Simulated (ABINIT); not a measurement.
A run of ABINIT 10.8.3 (patched build):

Contents of run.abi:

```
pp_dirpath "./"
pseudos "P.upf, Al.upf"

acell 3*1.0 Angstrom
rprim
     0.0000000000     2.7349111800     2.7349111800
     2.7349111800     0.0000000000     2.7349111800
     2.7349111800     2.7349111800     0.0000000000
ntypat 2
znucl 15 13
natom 2
typat 1 2
xred
     0.7500000000     0.7500000000     0.7500000000
     0.0000000000     0.0000000000     0.0000000000
chkprim 0
chksymtnons 0
tolsym 1.0e-6

ecut 22.0

kptopt 1
ngkpt 6 6 6
nshiftk 1
shiftk 0.0 0.0 0.0

ixc -116133

nband 8
occopt 3
tsmear 0.00183747

nstep 100
tolvrs 1.0e-10

iomode 3
prtwf 0
prteig 0
prtebands 0
prtden 1
prtvha 1
prtvclmb 1
prtpot 1
prtelf 1
```

Potentials or basis: PseudoDojo NC SR PBEsol v0.4.1 standard.

The run is started by

```console
$ abinit run.abi > log 2>&1
```

Hardware: 1 thread of Intel(R) Xeon(R) Platinum 8175M CPU @ 2.50GHz (Skylake/Cascade Lake), on a shared host.

Question: How long does it take, and how much memory?

Answer: Run time: 11 s on 1 thread of Intel(R) Xeon(R) Platinum 8175M CPU @ 2.50GHz (Skylake/Cascade Lake), with other jobs on the host, peak memory 0.07 GiB. Counts: scf iterations 9, mpi ranks 1, k points 16, bands 8, plane waves 1372.
